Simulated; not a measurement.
# LiHg: do energies and stresses tell the same story?

Computed with DFT r2SCAN, scalar-relativistic, plane waves, PAW.

Settings: cutoff 500 eV, Γ-centred mesh 12×12×12 on the computed 2-atom cell, Gaussian smearing of 0.10 eV; no spin polarisation.

Relaxed cell: Pm-3m, a = 3.295 Å, b = 3.295 Å, c = 3.295 Å, α = 90.00°, β = 90.00°, γ = 90.00°, 2 atoms in the primitive cell. Whether it is the stable form of this composition wasn't checked.

Energies at zero smearing and pressures from the stress tensor, at volumes with shape and atoms relaxed:
```json
{"V (Å³/atom)": "16.812", "E − E(first) (meV/atom)": "0.00", "P (GPa)": "2.69"}
{"V (Å³/atom)": "17.348", "E − E(first) (meV/atom)": "-6.43", "P (GPa)": "1.22"}
{"V (Å³/atom)": "17.885", "E − E(first) (meV/atom)": "-8.38", "P (GPa)": "0.00"}
{"V (Å³/atom)": "18.421", "E − E(first) (meV/atom)": "-6.58", "P (GPa)": "-1.00"}
{"V (Å³/atom)": "18.958", "E − E(first) (meV/atom)": "-1.81", "P (GPa)": "-1.77"}
```

**Question.** Check P = −dE/dV between neighbouring volumes, and get the bulk modulus from the pressures alone.

**Answer.** With 1 eV/Å³ = 160.2 GPa:
| middle V (Å³/atom) | −ΔE/ΔV (GPa) | mean P (GPa) |
| --- | --- | --- |
| 17.080 | 1.920 | 1.954 |
| 17.616 | 0.581 | 0.610 |
| 18.153 | -0.536 | -0.502 |
| 18.690 | -1.424 | -1.389 |

The two differ by 0.04 GPa at most. The mean of two end pressures misses the average over a step by about ΔV² P″/12, up to 0.02 GPa here; with that taken off 0.02 GPa remains. Around V = 17.885 Å³/atom, the two neighbours give B = −V ΔP/ΔV = 17.885 × 2.22 / 1.073 = 37.1 GPa, against B0 = 36.7 GPa from the Birch–Murnaghan fit of the energies.

Spin–orbit coupling is left out, which can shift energies with elements as heavy as these.

Wall time of the runs with 2 atoms in the input, where recorded: r2SCAN single point (5 runs), 5.6 to 29 s each; r2SCAN cell relaxation, 26 s. They ran on one thread (processor not recorded). The times give a sense of scale, and aren't a controlled comparison. The program was a development build.
